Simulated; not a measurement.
# LiVO2 (C2/m): equation of state

One table from this session's results is given with a row withheld; the runs are named, their logs left out.

Computed with an electronic-structure code (DFT PBE+U (U_eff = 3.2 eV on V 3d), scalar-relativistic, plane waves, PAW, unless a step's input says otherwise).

3 further runs of the same task are left out: 3 that didn't finish. Runs told in other sessions of the task aren't counted.

### The structure to begin with

Symmetry: C2/m, No. 12, monoclinic system. Conventional cell: a = 5.164 Å, b = 2.955 Å, c = 5.207 Å, α = 90.00°, β = 110.01°, γ = 90.00°. Li (site symmetry 2/m) is surrounded by 6 O at 2.16 to 2.17 Å. Around V (site symmetry 2/m) lie 6 O at 2.03 to 2.08 Å. O (site symmetry m) is surrounded by 3 V at 2.03 to 2.08 Å and 3 Li at 2.16 to 2.17 Å.

Cell or atoms stand a little off a more symmetric structure (R-3m at a tolerance of 0.3 Å), so results at this geometry aren't those of that ideal crystal.

As a file:

```cif
data_structure
_symmetry_space_group_name_H-M 'C2/m'
_symmetry_Int_Tables_number 12
_cell_length_a 5.1635
_cell_length_b 2.9549
_cell_length_c 5.2071
_cell_angle_alpha 90.000
_cell_angle_beta 110.013
_cell_angle_gamma 90.000
_cell_volume 74.65
loop_
_atom_site_label
_atom_site_type_symbol
_atom_site_symmetry_multiplicity
_atom_site_Wyckoff_symbol
_atom_site_fract_x
_atom_site_fract_y
_atom_site_fract_z
_atom_site_occupancy
Li1 Li 2 a 0.00000 0.00000 0.00000 1
V1 V 2 d 0.00000 0.50000 0.50000 1
O1 O 4 i 0.23921 0.00000 0.72962 1
```

This cell comes from an earlier session at PBE+U (U_eff = 3.2 eV on V 3d): 9.331 Å³/atom at 0.03 GPa, on a 10×10×5 mesh. The large moments point both ways and cancel.

Volume factors to run: 0.980, 1.020, 0.960, 1.040, 1.070, 1.100, 0.945.

The first run:

File input.yaml:

```yaml
crystal:
  lattice:
    - [1.5067199663, 0.8699051781, 4.8707600621]
    - [-1.4282201638, -0.824583296, 9.7095937833]
    - [0.0393005651, -3.3664037598, 9.7095937833]
  atoms:
    - { symbol: Li, position: [0.0, 0.0, 1.0] }
    - { symbol: V, position: [0.5, 0.5, 0.0], spin: 1.67 }
    - { symbol: O, position: [0.2511998576, 0.2392081136, 0.0] }
    - { symbol: O, position: [0.7488001424, 0.7607918864, 0.0] }
    - { symbol: Li, position: [0.0, 0.0, 0.5] }
    - { symbol: V, position: [0.5, 0.5, 0.5], spin: -1.67 }
    - { symbol: O, position: [0.2511994508, 0.2392081469, 0.5] }
    - { symbol: O, position: [0.7488005492, 0.7607918531, 0.5] }
basis:
  ecutwfc: 420
  ecutrho_ratio: 4
kpoints:
  mp_grid: { grid: [10, 10, 5] }
hamiltonian:
  xc: pbe
  hubbard:
    sites:
      - { species: V, l: d, u_eff: 3.25, starting_ns: start.occupation_matrices }
    ns_hold: { iters: 6 }
scf:
  occupations: { method: gaussian, width: 0.05 }
  lower_state_search: "off"
output:
  forces: true
  stress: true
  eigenvalues: true
  populations: true
magnetization:
  spin_polarized: true
relax:
  f_tol: 0.01
  max_steps: 40
  cell: { stress_tol: 0.1, fix: [volume] }
```

The open shells start from the occupation matrices of the run at the neighbouring geometry (file start.occupation_matrices).

Started as:

```bash
> dft run input.yaml --threads 4 --pin off --max-ram 7168MiB --backend cpu --events-out ev --progress --plain --runs-dir out
```

Among the steps run: Volume × 0.980; Volume × 1.020; At 0.960 of the relaxed volume; At 1.040 of the relaxed volume; Volume × 1.070; Scaling the volume by 1.100; Volume × 0.945.

One of the session's tables, all rows but one given; the rest of the session is left out.

It belongs to the step «Energy and pressure against volume». 

```
volume (Å³/atom)  energy (meV/atom)  pressure (GPa)  gap (eV)  moment of atom 2 (μB)
           8.818              11.27            7.39      1.66                   1.49
           8.958                  ?               ?         ?                      ?
           9.145               1.41            2.44      1.71                   1.51
           9.331               0.00            0.03      1.74                   1.52
           9.518               1.30           -2.18      1.76                   1.53
           9.705               5.00           -4.15      1.78                   1.54
           9.985              14.58           -6.75      1.81                   1.55
          10.264              28.32           -8.95      1.82                   1.56
```

Estimate the missing values for volume (Å³/atom) = 8.958.

Worked estimate for «energy (meV/atom)». A straight line through the neighbours (8.818, 11.27) and (9.145, 1.41) gives 11.27 + (1.41 − 11.27) × (8.958 − 8.818) / (9.145 − 8.818) = 7.05; a parabola fitted to 3 rows on both sides gives 5.90.

As computed: energy (meV/atom): 5.81; pressure (GPa): 5.15; gap (eV): 1.68; moment of atom 2 (μB): 1.50. In «energy (meV/atom)» the line misses by +1.24 and the parabola by +0.09.

To keep in mind: Warnings in the runs' records: anti translation declined, symmetry narrowed by occupation matrices, stability check not made.

Run times: 8 of the runs behind this (inputs of 8 atoms) took 63 s to 2.6 min of wall time each (median 1.8 min), on 4 threads of Arm Neoverse V2. The hosts were shared with other jobs. The program was a development build.
